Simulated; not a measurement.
In: the effect of functional

In:

```
In
1.0
    -1.91945    1.91945    1.91945
     1.91945   -1.91945    1.91945
     1.91945    1.91945   -1.91945
In
1
Direct
  0.00000 0.00000 0.00000
```

This isn't the form of In at room conditions, which is tetragonal.

The cell isn't the ideal one: volume scaled by 1.06.

Alike in all runs:

| Item | Value |
| --- | --- |
| Program | unnamed code |
| Task | single point |
| Potentials or basis | all-electron LAPW, scalar-relativistic |
| Cutoff | 169 eV (chosen from the basis error) |
| Basis error allowed | 0.001 eV/atom |
| k mesh | 10 × 10 × 10 |
| Occupations | fermi-dirac, width 0.05 eV |
| Spin | no spin polarisation |

| functional | pressure (GPa) |
| --- | --- |
| LDA | -4.5 |
| PBEsol | -3.1 |
| r2SCAN | ? |

Problem. What does the run with functional r2SCAN give?

Solution. Pressure -2.0 GPa.

Cost: 3 timed runs behind this took 2 to 3.7 s of wall time each, on one thread of AMD EPYC 7R13 (Zen 3) or Intel Xeon 6975P-C (Granite Rapids). The hosts were shared, and the program was a development build.
